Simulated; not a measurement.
Input of a run:

The input input.yaml:

```yaml
crystal:
  lattice:
    - [2.7789296501, 0.0, 0.0]
    - [0.0, 2.7789296501, 0.0]
    - [0.0, 0.0, 3.56]
  atoms:
    - { symbol: Rh, position: [0.5, 0.5, 0.5], spin: 0.6 }
    - { symbol: Mn, position: [0.0, 0.0, 0.0], spin: 4.0 }
hamiltonian:
  xc: pbe
  pseudopotentials: { kind: paw }
magnetization:
  spin_polarized: true
kpoints:
  mp_grid: { grid: [10, 10, 8] }
scf:
  occupations: { method: gaussian, width: 0.028 }
output:
  forces: true
  stress: true
  eigenvalues: true
```

Potentials or basis: built-in PAW.

Launch:

```bash
$ dft run input.yaml --threads 2 --pin off --max-ram 5632MiB --backend cpu --events-out ev --progress --plain --runs-dir out
```

(1) Predict the pressure.

(2) Predict the site moments.

(3) Estimate the net moment.

## Answers

(1) 0.0 GPa.

(2) Rh +0.07; Mn +3.20 μB.

(3) 3.33 μB per cell.

Timing: the PBE single point behind this (2 atoms in its input) took 6.5 s of wall time on 2 threads of Arm Neoverse V1, with a peak memory of 0.4 GiB. The host was shared, and the program was a development build.
